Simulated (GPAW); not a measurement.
# GeS2 (P4_2/nmc) in GPAW: reference runs

Aim: a first look at GeS2 with PBE, on the cell as given.

Program: GPAW 26.7.0. These are calculated values, not measurements. Logs are shortened: lines on timing, memory, paths and dates and some standing lists are left out, and cuts for length are marked. The log counts tension as positive stress, the text compression.

## 1. The crystal as given

It takes space group P4_2/nmc (No. 137, tetragonal). Conventional cell: a = 3.487 Å, b = 3.487 Å, c = 11.380 Å, α = 90.00°, β = 90.00°, γ = 90.00°. Ge (site symmetry -4m2) is surrounded by 4 S at 2.24 Å. Around S (site symmetry 2mm) lie 2 Ge at 2.24 Å.

Measurements of this composition are mostly on another form, of space group No. 14.

## 2. Single point, PBE

run.py

```python
from ase import Atoms
from ase.dft.bandgap import bandgap
from ase.io import write
from ase.units import GPa
from gpaw import GPAW, PW

atoms = Atoms(['Ge', 'Ge', 'S', 'S', 'S', 'S'],
              cell=[[3.48734955, 0.0, 0.0],
                    [0.0, 3.48734955, 0.0],
                    [0.0, 0.0, 11.38042621]],
              scaled_positions=[[0.5, 0.5, 0.0],
                                [0.0, 0.0, 0.5],
                                [0.5, 0.0, 0.12345634],
                                [0.5, 0.0, 0.62345634],
                                [0.0, 0.5, 0.37654366],
                                [0.0, 0.5, 0.87654366]],
              pbc=True)

calc = GPAW(mode=PW(600),
            xc='PBE',
            kpts={'size': (8, 8, 3), 'gamma': True},
            occupations={'name': 'fermi-dirac', 'width': 0.05},
            nbands=30,
            convergence={'density': 1e-05, 'energy': 1e-05},
            maxiter=150,
            txt='gpaw.txt')
atoms.calc = calc
energy = atoms.get_potential_energy()
forces = atoms.get_forces()
stress = atoms.get_stress()
calc.write('gs.gpw')
write('result.traj', atoms)
print(f'Energy: {energy:.6f} eV')
print('Forces (eV/A):')
print(forces.round(4))
print('Stress (GPa):', (stress / GPa).round(3))
print('Fermi level:', round(calc.get_fermi_level(), 4), 'eV')
print(f'Gap: {bandgap(calc)[0]:.4f} eV, direct: {bandgap(calc, direct=True)[0]:.4f} eV')
```

Potentials or basis: GPAW PAW data sets (gpaw-data 1.2.1), pw.

Launch:

```
OMP_NUM_THREADS=1 python run.py
```

gpaw.txt:

```text
__  _  _
 | _ |_)|_||  |
 |__||  | ||/\| - 26.7.0

Input parameters:
  mode=PW(ecut=600.0),
  convergence={'density': 1e-05, 'energy': 1e-05},
  kpts=MonkhorstPack(size=(8, 8, 3), gamma=True),
  maxiter=150,
  nbands=30,
  occupations=Occupations(name='fermi-dirac', width=0.05),
  xc=XC(name='PBE')

Diagonalizing LCAO Hamiltonian
Converting LCAO to pw mode
   .--------.
  /|        |
 * |        |
 |S|        |
 | |        |
 | |        |
 | |        |
 | |  S     |
 | |        |
 Ge|        |
 |S|        |
 | |        |
 | |        |
 | |        |
 | .--S-----.
 |/    Ge  /
 *--------*

Atoms  # Å, Bohr magnetons
|   | symbol |        x |        y |        z |    initial magnetic moments |
|---|--------|----------|----------|----------|-----------------------------|
| 0 |     Ge | 1.743675 | 1.743675 | 0.000000 | ( 0.0000,  0.0000,  0.0000) |
| 1 |     Ge | 0.000000 | 0.000000 | 5.690213 | ( 0.0000,  0.0000,  0.0000) |
| 2 |      S | 1.743675 | 0.000000 | 1.404986 | ( 0.0000,  0.0000,  0.0000) |
| 3 |      S | 1.743675 | 0.000000 | 7.095199 | ( 0.0000,  0.0000,  0.0000) |
| 4 |      S | 0.000000 | 1.743675 | 4.285227 | ( 0.0000,  0.0000,  0.0000) |
| 5 |      S | 0.000000 | 1.743675 | 9.975440 | ( 0.0000,  0.0000,  0.0000) |

Unit cell  # Å
| periodic |        x |        y |         z |   lengths |    angles |
|----------|----------|----------|-----------|-----------|-----------|
|      yes | 3.487350 | 0.000000 |  0.000000 |  3.487350 | 90.000000 |
|      yes | 0.000000 | 3.487350 |  0.000000 |  3.487350 | 90.000000 |
|      yes | 0.000000 | 0.000000 | 11.380426 | 11.380426 | 90.000000 |

Number of symmetries: 8
Symmetry operations  # r_c * U_cc + t_c -> r_c
|   | kind |            matrix            |
|---|------|------------------------------|
| 0 |  E   |  1, 0, 0,  0, 1, 0,  0, 0, 1 |
| 1 |  σ   |  1, 0, 0,  0,-1, 0,  0, 0, 1 |
| 2 |  C2  |  0, 1, 0,  1, 0, 0,  0, 0,-1 |
| 3 |  S4  |  0, 1, 0, -1, 0, 0,  0, 0,-1 |
| 4 |  S4  |  0,-1, 0,  1, 0, 0,  0, 0,-1 |
| 5 |  C2  |  0,-1, 0, -1, 0, 0,  0, 0,-1 |
| 6 |  σ   | -1, 0, 0,  0, 1, 0,  0, 0, 1 |
| 7 |  C2  | -1, 0, 0,  0,-1, 0,  0, 0, 1 |

BZ-sampling:
  Number of BZ points: 192
  Number of IBZ points: 30

  Monkhorst-Pack size: [8, 8, 3]
  Monkhorst-Pack shift: [0.0625, 0.0625, 0.0]

K-points  # in reciprocal-cell coordinates
|     |                                coordinates |     weight |
|-----|--------------------------------------------|------------|
|   0 | (  0.00000000,   0.00000000,   0.00000000) | 0.00520833 |
|   1 | (  0.00000000,   0.00000000,   0.33333333) | 0.01041667 |
|   2 | (  0.12500000,   0.00000000,   0.00000000) | 0.02083333 |
|   3 | (  0.12500000,   0.00000000,   0.33333333) | 0.04166667 |
|   4 | (  0.12500000,   0.12500000,   0.00000000) | 0.02083333 |
|   5 | (  0.12500000,   0.12500000,   0.33333333) | 0.04166667 |
|   6 | (  0.25000000,   0.00000000,   0.00000000) | 0.02083333 |
|   7 | (  0.25000000,   0.00000000,   0.33333333) | 0.04166667 |
|   8 | (  0.25000000,   0.12500000,   0.00000000) | 0.04166667 |
|   9 | (  0.25000000,   0.12500000,   0.33333333) | 0.08333333 |
| ... |                                            |            |
|  29 | (  0.50000000,   0.50000000,   0.33333333) | 0.01041667 |

Plane wave coefficients: 4658
Cutoff: 600.0 eV

Spin-components: 1 (collinear spins)
Bands:           30
Projectors:      30
Spin-degeneracy: 2
Datatype:        complex128

Parallelization:
  kpt:    1
  domain: 1
  band:   1

Density:
  Valence electrons: 32.0
  Components: 1
  Grid points: [20 20 70]
  Charge: 0.0  # |e|

Potential:
  Grid points: [20 20 70]

species:
  Ge:
    name:    Germanium
    Z:       32.0
    valence: 4
    core:    28
    charge:  0.0  # [|e|]
    compensation charges:
      type: gauss
      rc: 0.32  # [Å]
      lmax: 2
    cutoffs:
      filter: 1.77  # [Å]
      core: 3.42  # [Å]
    projectors
    | kind |    occ | energy [eV] | rcut [Å] |
    |------|--------|-------------|----------|
    |   4s |  2.000 |     -11.726 |    1.005 |
    |   4p |  2.000 |      -3.896 |    1.005 |
    |    s |        |      15.485 |    1.005 |
    |    p |        |      23.315 |    1.005 |
    |    d |        |       0.000 |    1.005 |

    Using partial waves for Ge as LCAO basis

  S:
    name:    Sulfur
    Z:       16.0
    valence: 6
    core:    10
    charge:  0.0  # [|e|]
    compensation charges:
      type: gauss
      rc: 0.24  # [Å]
      lmax: 2
    cutoffs:
      filter: 1.77  # [Å]
      core: 1.66  # [Å]
    projectors
    | kind |    occ | energy [eV] | rcut [Å] |
    |------|--------|-------------|----------|
    |   3s |  2.000 |     -17.254 |    0.974 |
    |   3p |  4.000 |      -7.008 |    0.979 |
    |    s |        |       9.957 |    0.974 |
    |    p |        |      20.203 |    0.979 |
    |    d |        |       0.000 |    0.900 |

    Using partial waves for S as LCAO basis

Reference energy: -157625.755295  # eV

eigensolver:
  PPCG
  Converge bands: occupied
  niter=2

density mixing:
  MSR1-Mixer
  Pratt-step length: 0.05
  Maximum mixing coefficient: 0.75
  Old densities: 10
  SVD Regularization: 0.005
  Good broyden scale: 1.0
  Trust region scale: 1.0
  Backstep threshold: 4.0
  History deletion threshold: 6.0
  Fourier metric: weight=20.0, sigma=0.015

occupation numbers:
  Fermi-Dirac:
    width: 0.0500  # eV

poisson solver:
  ecut: 4800.0  # eV

xc functional:
  name: PBE with 2 nearest neighbor stencil

convergence criteria:
[... 6 lines left out ...]
|iter     | |      energy | eigst |  dens |
|---------|-|-------------|-------|-------|
|iter:   1| |  -27.926408 | -0.05 |       |
|iter:   2| |  -27.773975 | -1.79 | -0.93 |
|iter:   3| |  -27.152356 | -1.52 | -0.96 |
|iter:   4| |  -27.067625 | -2.22 | -1.42 |
|iter:   5| |  -27.062973 | -3.54 | -1.85 |
|iter:   6| |  -27.062519 | -4.09 | -2.13 |
|iter:   7| |  -27.062557 | -5.34 | -3.01 |
|iter:   8| |  -27.062560c| -6.82 | -3.66 |
|iter:   9| |  -27.062561c| -7.78c| -4.27 |
|iter:  10| |  -27.062561c| -8.01c| -4.70 |
|iter:  11| |  -27.062561c| -8.53c| -5.26c|

Converged in 11 steps
Energy contributions relative to reference atoms: (reference = -157625.755295)

Energy contributions:
  Kinetic:          48.445487
  Coulomb:         -45.421235
  Zero:              0.432555
  External:          0.000000
  Xc:              -30.519367
  Entropy:          -0.000001
  Spinorbit:         0.000000
  ----------------------------
  Free energy:     -27.062561
  Extrapolated:    -27.062561

dipole moment: (-33.721162, -33.721162, -36.936045)  # |e|*Ang

Fermi level: 4.579
Eigenvalues  # (at kpt = [0.000, 0.000, 0.000])
| band index |      eig [eV] | occ [0-2] |
|------------|---------------|-----------|
|          0 |       -10.915 |     2.000 |
|        ... |               |           |
|          8 |         0.841 |     2.000 |
|          9 |         0.841 |     2.000 |
|         10 |         1.100 |     2.000 |
|         11 |         2.725 |     2.000 |
|         12 |         3.371 |     2.000 |
|         13 |         3.371 |     2.000 |
[... 8 lines left out ...]
|         22 |         9.709 |     0.000 |
|         23 |        10.207 |     0.000 |
|        ... |               |           |
|         29 |        13.226 |     0.000 |

Gap: 1.138 eV
Transition (v -> c):
  (s=0, k=20, n=15, [0.50, 0.00, 0.00]) -> (s=0, k=0, n=16, [0.00, 0.00, 0.00])
Direct/indirect transitions are different
Direct gap: 1.386 eV
Transition at: (s=0, k=0, n=15, [0.00, 0.00, 0.00])

Forces  # eV/Ang
|       x |       y |        z |
|---------|---------|----------|
| 0.00000 | 0.00000 |  0.00000 |  # Ge   0
| 0.00000 | 0.00000 |  0.00000 |  # Ge   1
| 0.00000 | 0.00000 |  0.37969 |  # S    2
| 0.00000 | 0.00000 |  0.38000 |  # S    3
| 0.00000 | 0.00000 | -0.38000 |  # S    4
| 0.00000 | 0.00000 | -0.37969 |  # S    5

Stress tensor  # eV/Ang^3
|         x |         y |         z |
|-----------|-----------|-----------|
| -0.015335 |  0.000000 | -0.000000 |
|  0.000000 | -0.015335 |  0.000000 |
| -0.000000 |  0.000000 | -0.021530 |

# Writing to gs.gpw (mode='')
```

Wall time 34 s (1 thread of Intel Xeon 6975P-C (Granite Rapids), shared host); peak memory 0.27 GiB.

What came out:

- Free energy: -27.0626 eV
- Pressure: 2.8 GPa
- Largest force: 0.380 eV/Å
- Band gap on the k mesh: 1.14 eV, indirect (least direct gap 1.39 eV)

Forces in eV/Å, atoms in the order of the input:
```
Ge   0.000  0.000  0.000
Ge   0.000  0.000  0.000
S    0.000  0.000  0.380
S    0.000  0.000  0.380
S    0.000  0.000 -0.380
S    0.000  0.000 -0.380
```

Stress tensor (GPa, compression positive):
```
2.46 0.00 0.00
0.00 2.46 0.00
0.00 0.00 3.45
```

Levels at points of the mesh, in eV from the valence-band top:
```
           k point  band 12  band 13  band 14  band 15  band 16  band 17  band 18  band 19  band 20  band 21
(0.00, 0.00, 0.00)    -1.20    -0.56    -0.56    -0.25    -0.25     1.14     1.88     2.07     2.14     5.63
(0.50, 0.00, 0.00)    -2.63    -1.73    -1.73     0.00     0.00     1.68     1.68     4.44     4.44     4.97
(0.50, 0.50, 0.00)    -3.15    -2.95    -2.95    -1.76    -1.75     2.02     2.02     2.77     2.77     3.91
```

Caveat: an odd mesh through Γ misses points on the zone boundary, where band edges often lie; this functional lacks dispersion, which binds the layers, so the pressure and a relaxed spacing across them are unreliable.
